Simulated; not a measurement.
# TlBr (Pm-3m): a series of runs

One crystal, TlBr, is run at these levels: LDA, PBEsol; tasks: band structure.

Program: an electronic-structure code. These are calculated values, not measurements. Logs are shortened: lines on timing, memory, paths and dates and some standing lists are left out, and cuts for length are marked.

## Step 1: Starting point

It takes space group Pm-3m (No. 221, cubic). Conventional cell: a = 3.980 Å, b = 3.980 Å, c = 3.980 Å, α = 90.00°, β = 90.00°, γ = 90.00°. Tl (site symmetry m-3m) is surrounded by 8 Br at 3.45 Å. Br (site symmetry m-3m) has 8 Tl at 3.45 Å as nearest neighbours.

## Step 2: Band structure, LDA, spin-orbit coupling, no magnetisation

Contents of input.yaml:

```yaml
crystal:
  lattice:
    - [3.98, 0.0, 0.0]
    - [0.0, 3.98, 0.0]
    - [0.0, 0.0, 3.98]
  atoms:
    - { symbol: Tl, position: [0.0, 0.0, 0.0] }
    - { symbol: Br, position: [0.5, 0.5, 0.5] }
hamiltonian:
  xc: lda
  pseudopotentials: { kind: paw_fr }
magnetization:
  noncollinear: true
  spin_orbit: true
kpoints:
  mp_grid: { grid: [5, 5, 5] }
  band_path:
    path:
      - [[0.0, 0.0, 0.0], [0.0, 0.5, 0.0], [0.5, 0.5, 0.0], [0.0, 0.0, 0.0], [0.5, 0.5, 0.5], [0.0, 0.5, 0.0]]
      - [[0.5, 0.5, 0.0], [0.5, 0.5, 0.5]]
    npoints: 14
scf:
  occupations: { method: fermi_dirac, width: 0.05 }
  n_extra_bands: 6
output:
  forces: true
  stress: true
  eigenvalues: true
  fatbands: false
```

Potentials or basis: built-in PAW.

Launch:

```sh
$ dft run input.yaml --threads 2 --pin off --max-ram 5632MiB --backend cpu --events-out ev --progress --plain --runs-dir out
```

Output:

```text
Warning: RAYON_NUM_THREADS=2 ignored (pool sized by the plan → 2); use --threads N
scf.n_extra_bands = 6 over 20 filled bands (N_el = 20.0): the run solves 26 bands
Engine: dft, x86_64-unknown-linux-gnu
Pseudopotentials: kind: paw_fr
Pseudopotential: Tl, paw_fr, valence charge 13, recommended cutoff 420 eV (normal), Tl.paw#standard-fr
Pseudopotential: Br, paw_fr, valence charge 7, recommended cutoff 420 eV (normal), Br.paw#standard-fr
Functional definition: SPW92
  exchange = slater_x
  correlation = pw_c
non-collinear run that drives no moment, with spin-orbit: no starting moment large enough to seed its density (crystal.atoms[].spin), no starting occupations that ask for one, no magnetisation constraint and no magnetic field, so the semilocal B_xc is pinned to zero
Crystal: 2 atoms, lattice volume = 63.045 Å³
Basis set: ecut = 420 eV, 1237 PW (Γ)
Bands: 26, of which v1, the nominal top of the filled ones, is band 20 counted from 1 (19 counted from 0)
Symmetry: 48 space group operations + 48 with time reversal
Magnetic group: BNS 221.93 (UNI 1595), of the structure as read, at distance tolerance 4.0e-5 Å
k-points: 10 of 125
Projection manifold: j_resolved (fully-relativistic pseudo-atomic orbitals)
Non-local potential: Tl, projectors of the file, l = 0: 2, l = 1: 4, l = 2: 4, l = 3: 2
Non-local potential: Br, projectors of the file, l = 0: 2, l = 1: 4, l = 2: 4
PAW form: soft (Blöchl's): semilocal exchange-correlation on the pseudo side does not see the compensation charge
PAW frozen core: Tl, regenerated for the run's functional, and the local potential with it (the file was generated under x = pbe(κ = 0.804, μ = 0.2195149727645171), c = pbe(β = 0.06672455060314922))
PAW frozen core: Br, regenerated for the run's functional, and the local potential with it (the file was generated under x = pbe(κ = 0.804, μ = 0.2195149727645171), c = pbe(β = 0.06672455060314922))
PAW one-centre angular grid: Tl, 590 points (default); XC on 64 Gauss nodes
PAW one-centre angular grid: Br, 110 points (default); XC on 64 Gauss nodes
Initial density: superposition of atomic densities (chi_scale 0.1, normalization cell, long waves kept (reshape's long-wave potential 0.00 eV rms))
Initial wavefunctions: pseudopotential atomic-orbital guess
Functional: x = slater, c = lda
SCF iter   1: F=—  HF=-13876.605771 eV  |F-HF|=—  |Δ(HF+E_count)|=         —  Δρ=2.92e-2  dr2=1.15e0  dr2_m=0.00e0 (ungated)  ethr=3.10e-3  |M|=0.00e0 ∫|m|=0.00e0 μB  |m|>n=0.0e0 m-floor=0.0e0 τ_xc=0.0e0  β_m=0.30  ⟨swp⟩=8.4  Hψ=720  notcnv=0
preconditioner: auto → Resta (q_TF=auto, 2.253 Å⁻¹)  ε∞=4.0  [insulator: Δε(μ)=1.281 eV  Ē_g=12.109 eV  σ=0.050 eV  W_gap=1.00  n_scr=18 (ndim 8)  ℏωp=20.9 eV  f_vac=0.000  D(μ)=0.00/eV (n_scr^D=0)  ε∞_Penn≈4.0]
spin=Noncollinear: Resta preconditioning applied to the charge; magnetization (m_x, m_y, m_z) channels mix plain (no charge-response kernel on spin).
SCF iter   2: F=—  HF=-13876.331475 eV  |F-HF|=—  |Δ(HF+E_count)|=   2.74e-1  Δρ=1.60e-2  dr2=3.62e-1  dr2_m=0.00e0 (ungated)  ethr=3.10e-3  |M|=0.00e0 ∫|m|=0.00e0 μB  |m|>n=0.0e0 m-floor=0.0e0 τ_xc=0.0e0  β_m=0.48  ⟨swp⟩=2.4  Hψ=226  notcnv=0  defer=16
SCF iter   3: F=—  HF=-13876.205601 eV  |F-HF|=—  |Δ(HF+E_count)|=   1.26e-1  Δρ=3.80e-3  dr2=9.15e-3  dr2_m=0.00e0 (ungated)  ethr=1.81e-3  |M|=0.00e0 ∫|m|=0.00e0 μB  |m|>n=0.0e0 m-floor=0.0e0 τ_xc=0.0e0  β_m=0.74  ⟨swp⟩=2.9  Hψ=241  notcnv=0  defer=16
SCF iter   4: F=—  HF=-13876.202122 eV  |F-HF|=—  |Δ(HF+E_count)|=   3.48e-3  Δρ=6.79e-4  dr2=4.67e-4  dr2_m=0.00e0 (ungated)  ethr=4.57e-5  |M|=0.00e0 ∫|m|=0.00e0 μB  |m|>n=0.0e0 m-floor=0.0e0 τ_xc=0.0e0  β_m=0.70  ⟨swp⟩=2.9  Hψ=287  notcnv=0  defer=16
SCF iter   5: F=—  HF=-13876.202000 eV  |F-HF|=—  |Δ(HF+E_count)|=   1.23e-4  Δρ=2.15e-4  dr2=3.93e-5  dr2_m=0.00e0 (ungated)  ethr=2.34e-6  |M|=0.00e0 ∫|m|=0.00e0 μB  |m|>n=0.0e0 m-floor=0.0e0 τ_xc=0.0e0  β_m=0.85  ⟨swp⟩=2.9  Hψ=226  notcnv=0  defer=16
SCF iter   6: F=—  HF=-13876.202000 eV  |F-HF|=—  |Δ(HF+E_count)|=   9.43e-8  Δρ=4.33e-5  dr2=1.24e-6  dr2_m=0.00e0 (ungated)  ethr=1.96e-7  |M|=0.00e0 ∫|m|=0.00e0 μB  |m|>n=0.0e0 m-floor=0.0e0 τ_xc=0.0e0  β_m=0.92  ⟨swp⟩=2.3  Hψ=171  notcnv=0  defer=16
SCF iter   7: F=-13876.202000 eV  HF=-13876.202000 eV  |F-HF|=1.56e-9  |Δ(HF+E_count)|=   3.02e-7  Δρ=6.29e-6  dr2=2.19e-8  dr2_m=0.00e0 (ungated)  ethr=5.00e-10  |M|=0.00e0 ∫|m|=0.00e0 μB  |m|>n=0.0e0 m-floor=0.0e0 τ_xc=0.0e0  ⟨swp⟩=10.5  Hψ=670  notcnv=0
SCF 1 converged in 7 iterations: F = -13876.202000 eV  dr2 = 2.19e-8
NSCF: frozen V_eff on 86 k-points
SCF converged after 7 iterations
Magnetization: |M| = 0.0000 μB,  M = (+0.0000, +0.0000, +0.0000) μB
Absolute magnetization: 0.0000 μB (∫|m|)
  site 0: m = (+0.0000, +0.0000, +0.0000) μB, |m| = 0.0000 μB  (R = 1.42 Å)
  site 1: m = (+0.0000, +0.0000, +0.0000) μB, |m| = 0.0000 μB  (R = 1.42 Å)
Free energy (F): -13876.202000 eV
Harris-Foulkes:  -13876.202000 eV  (|F-HF|=1.56e-9)
Internal energy: -13876.202000 eV  (E = F + TS)
E sigma→0 (E₀):  -13876.202000 eV
Fermi energy:    5.570022 eV
--- Per-component energies (eV) ---
  E_band       = -48.077341
  E_kinetic    = 464.454536
  E_local      = -1223.629850  (includes V_loc(G=0)·N_el)
  E_nonlocal   = 392.664123
  E_hartree    = 424.438330
  E_xc         = -489.492655
  E_vxc        = -247.171236  (∫ρ·V_xc dr)
  E_paw        = -12061.782886  (= ΣΔE_a)
  E_vpaw       = -283.274676  (= ΣTr[D̂ρ^β])
  E_aug_tail   = 0.000031  (compensation charges beyond the density's cutoff)
  E_ewald      = -1382.950630
  E_core_change = 0.097000  (= ΣΔE_core)
  E_smearing   = -0.000000  (= −TS)
  E_closure    = -0.000000  (closes the sum)
  Σ components = -13876.202000   (vs F -13876.202000, Δ=0.00e0)
--- Forces (eV/Å), atoms counted from 1 ---
  atom   1  Tl     0.00000000     0.00000000     0.00000000
  atom   2  Br    -0.00000000     0.00000000    -0.00000000
  max |Σ_I F_I| component: 7.10e-30 eV/Å
--- Stress (GPa, compression-positive) ---
       -2.950826       0.000000       0.000000
       -0.000000      -2.950826       0.000000
        0.000000       0.000000      -2.950826
  P = ⅓ Tr σ = -2.9508 GPa (-29.508 kbar)
--- Band table (eV; the first three rows and the last of 10) ---
  k-point 0: bands = ["-9.0059", "-9.0059", "-6.4189", "-6.4189", "-6.4189", "-6.4189", "-4.2539", "-4.2539", "-4.2539", "-4.2539", "-4.1329", "-4.1329", "0.0297", "0.0297", "3.0857", "3.0857", "3.6593", "3.6593", "3.6593", "3.6593", "10.3220", "10.3220", "11.6789", "11.6789", "11.6789", "11.6789"]
  k-point 1: bands = ["-8.9275", "-8.9275", "-6.4202", "-6.4202", "-6.4111", "-6.4111", "-4.2551", "-4.2551", "-4.2356", "-4.2356", "-4.1493", "-4.1493", "-0.2736", "-0.2736", "3.2891", "3.2891", "3.8255", "3.8255", "3.8410", "3.8410", "8.9876", "8.9876", "10.8755", "10.8755", "11.9078", "11.9078"]
  k-point 2: bands = ["-8.7929", "-8.7929", "-6.4224", "-6.4224", "-6.4009", "-6.4009", "-4.2612", "-4.2612", "-4.2083", "-4.2083", "-4.1706", "-4.1706", "-0.7446", "-0.7446", "3.6887", "3.6887", "4.1230", "4.1230", "4.5242", "4.5242", "6.7985", "6.7985", "9.9663", "9.9663", "11.0266", "11.0266"]
  k-point 9: bands = ["-8.5233", "-8.5233", "-6.4046", "-6.4046", "-6.3875", "-6.3875", "-4.2782", "-4.2782", "-4.1637", "-4.1637", "-4.1565", "-4.1565", "1.3717", "1.3717", "2.6112", "2.6112", "2.9507", "2.9507", "2.9539", "2.9539", "6.5712", "6.5712", "7.5754", "7.5754", "8.2471", "8.2471"]
```

Run time: 13 s. Hardware: 2 threads of Intel Xeon at 2.50GHz (Skylake/Cascade Lake), shared host; peak memory 0.44 GiB.

What came out:

```yaml
Free_energy: -13876.2020 eV
Pressure: -3.0 GPa
Band_gap_along_the_path: 1.08 eV, indirect (least direct gap 1.46 eV)
```

Levels at the corners of the path, in eV from the valence-band top:
| point | band 18 | band 19 | band 20 | band 21 | band 22 | band 23 |
| --- | --- | --- | --- | --- | --- | --- |
| Γ | -1.16 | -1.16 | -1.16 | 5.50 | 5.50 | 6.86 |
| X | -0.64 | 0.00 | 0.00 | 1.46 | 1.46 | 5.00 |
| M | -3.00 | -0.74 | -0.74 | 4.07 | 4.07 | 4.97 |
| Γ | -1.16 | -1.16 | -1.16 | 5.50 | 5.50 | 6.86 |
| R | -1.83 | -1.83 | -1.83 | 1.08 | 1.08 | 2.28 |
| X | -0.64 | 0.00 | 0.00 | 1.46 | 1.46 | 5.00 |
| M | -3.00 | -0.74 | -0.74 | 4.07 | 4.07 | 4.97 |
| R | -1.83 | -1.83 | -1.83 | 1.08 | 1.08 | 2.28 |

Caveat: the PAW data sets come from PBE, with cores solved anew for the run's functional, which leaves a small shift of forces and pressure.

## Step 3: Band structure, PBEsol

input.yaml: that of step 2 with these lines changed.

```diff
@@ -9,9 +9,6 @@
 hamiltonian:
-  xc: lda
-  pseudopotentials: { kind: paw_fr }
-magnetization:
-  noncollinear: true
-  spin_orbit: true
+  xc: pbesol
+  pseudopotentials: { kind: paw }
 kpoints:
-  mp_grid: { grid: [5, 5, 5] }
+  mp_grid: { grid: [7, 7, 7] }
   band_path:
```

Potentials or basis: built-in PAW.

Launch:

```sh
$ dft run input.yaml --threads 2 --pin off --max-ram 5632MiB --backend cpu --events-out ev --progress --plain --runs-dir out
```

It took 3.6 s on 2 threads of Intel Xeon at 2.50GHz (Skylake/Cascade Lake), shared host; peak memory 0.33 GiB.

Results (log left out):

```
Free energy             : -14033.6859 eV
Pressure                : -1.2 GPa
Band gap along the path : 1.73 eV, direct
```

Levels at the corners of the path, in eV from the valence-band top:
```csv
point,band 8,band 9,band 10,band 11,band 12,band 13
Γ,-1.32,-1.32,-1.32,6.87,6.87,7.17
X,-0.81,-0.81,0.00,1.73,5.69,5.69
M,-2.98,-2.98,-0.72,4.80,4.80,7.34
Γ,-1.32,-1.32,-1.32,6.87,6.87,7.17
R,-1.94,-1.94,-1.94,2.03,2.03,2.03
X,-0.81,-0.81,0.00,1.73,5.69,5.69
M,-2.98,-2.98,-0.72,4.80,4.80,7.34
R,-1.94,-1.94,-1.94,2.03,2.03,2.03
```

Caveat: spin-orbit coupling is left out, which moves the levels of the heavy elements; the PAW data sets come from PBE, with cores solved anew for the run's functional, which leaves a small shift of forces and pressure.
